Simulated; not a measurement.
Li2S (Fm-3m), a film clamped to a substrate

Method: DFT r2SCAN, scalar-relativistic, plane waves, PAW. Cutoff 500 eV, Γ-centred 8×8×8 k-points, Gaussian smearing of 0.05 eV. No spin polarisation. Energies are free energies at this smearing, counted from the undisturbed cell; pressure is positive in compression.

Reference structure (as given, not relaxed at this level; it stands at -0.4 GPa):

```yaml
crystal:
  lattice:
    - [0.00000, 2.85400, 2.85400]
    - [2.85400, 0.00000, 2.85400]
    - [2.85400, 2.85400, 0.00000]
  atoms:
    - { symbol: Li, position: [0.25000, 0.25000, 0.25000] }
    - { symbol: Li, position: [0.75000, 0.75000, 0.75000] }
    - { symbol: S, position: [0.00000, 0.00000, 0.00000] }
```

The cell (3 atoms, V0 = 46.49 Å³) is strained by p along both x and y and by q along z, fractional coordinates fixed. τp = (1/V0) ∂E/∂p = (σxx + σyy)(1 + p)(1 + q) and τq = (1/V0) ∂E/∂q = σzz(1 + p)², with tension positive.

| p | q | ΔE (meV/atom) | τp (GPa) | τq (GPa) |
| --- | --- | --- | --- | --- |
| 0.000 | 0.000 | 0.00 | 0.76 | 0.38 |
| -0.015 | 0.000 | 1.25 | -2.53 | -0.21 |
| 0.015 | 0.000 | 3.32 | 3.77 | 0.90 |
| 0.000 | -0.015 | 0.40 | 0.18 | -0.94 |
| 0.000 | 0.015 | 1.48 | 1.29 | 1.65 |

**Question.** Get the second derivatives of the energy density.

**Answer.** Central differences give A = ∂τp/∂p = 210 GPa (C11 + C22 + 2 C12), C = ∂τq/∂q = 86 GPa (C33) and the cross term B = ∂τq/∂p = 37 GPa (C13 + C23); ∂τp/∂q = 37 GPa must equal B, and any difference shows higher-order terms. The ions are clamped. In a cubic crystal C11 = C = 86, C12 = B/2 = 18.5 GPa and A should be 2(C11 + C12) = 210 GPa; the bulk modulus is (C11 + 2 C12)/3 = 41 GPa.

**Question.** A film of this crystal grows with z along the normal on a substrate that imposes p. How does its thickness respond, and what does the misfit cost?

**Answer.** Count p and q from the stress-free cell. A free surface needs τq = 0, so q = −(B/C) p = -0.43 p. The energy density left is (A − B²/C) p²/2 = M p², with the biaxial modulus M = 97 GPa; a misfit of 1 % costs 0.94 meV/atom, against 1.02 meV/atom if the thickness were held.

At p = 0.030 the energies along q are 10.5 (q = -0.030), 9.7 (q = -0.015), 10.8 (q = 0.000), 13.6 (q = 0.015), 18.1 (q = 0.030) meV/atom.

**Question.** Does the linear rule hold at this misfit?

**Answer.** A parabola through the lowest point and its neighbours has its minimum at q = -0.016, 9.7 meV/atom. With the stress left in the starting cell, τp0 and τq0, linear elasticity gives q = −(τq0 + Bp)/C = -0.017 and E = V0(τp0 p + τq0 q + Ap²/2 + Bpq + Cq²/2)/N = 10.1 meV/atom. The two agree within a tenth in energy.

Timing: 25 of the runs behind this (r2SCAN single point; inputs of 3 atoms) took 2 to 4.3 s of wall time each (median 3.4 s), on one thread of Arm Neoverse V2. Launch command: `dft run input.yaml --threads 1 --pin off --max-ram 2560MiB --backend cpu --events-out ev --progress --plain --runs-dir out`. The hosts were shared, and the program was a development build.
